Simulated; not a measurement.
## Which element?

Cell vectors (Å):

```
 3.2839  0.0000  0.0000
-1.6420  2.8440  0.0000
 0.0000  0.0000  3.3143
```

| atom | a | b | c |
| --- | --- | --- | --- |
| Ta | 0.6667 | 0.3333 | 0.0000 |
| X | 0.0000 | 0.0000 | 0.5000 |

All numbers below come from PBEsol, all-electron LAPW, scalar-relativistic. k mesh 12×12×10, Fermi-Dirac smearing of 0.050 eV.

Harmonic phonons of a crystal by Kohn-Sham DFT at the given cell, standard atomic masses, acoustic sum rule imposed; negative wavenumbers are unstable modes.

```csv
point,q a (r.l.u.),q b (r.l.u.),q c (r.l.u.),branch,phonon wavenumber (cm⁻¹)
Gamma,0,0,0,4,344.8
Gamma,0,0,0,5,366.4
M,0.5,0,0,1,106.5
M,0.5,0,0,2,171.8
M,0.5,0,0,3,180.4
M,0.5,0,0,4,351.1
M,0.5,0,0,5,366.5
M,0.5,0,0,6,401.5
A,0,0,0.5,1,159.9
A,0,0,0.5,3,194.9
A,0,0,0.5,4,310.8
A,0,0,0.5,6,411
L,0.5,0,0.5,1,139.8
L,0.5,0,0.5,2,147.6
L,0.5,0,0.5,3,173.6
L,0.5,0,0.5,4,351.8
L,0.5,0,0.5,5,394.4
L,0.5,0,0.5,6,405.8
```

All X atoms are one element. Which one was computed?

P; the crystal is TaP (P-6m2, a database entry that needn't be its stable phase).

Keep in mind: responses of metals move with mesh and smearing; no spin-orbit coupling on heavy atoms.

Time and hardware: the PBEsol phonon run behind this took 85 min of wall time on 2 threads of Arm Neoverse V1, with a peak memory of 3.5 GiB. The command was `dft run input.yaml --threads 2 --pin off --max-ram 5120MiB --backend cpu --events-out ev --progress --plain --runs-dir out`. The host was shared with other jobs. The program was a development build.
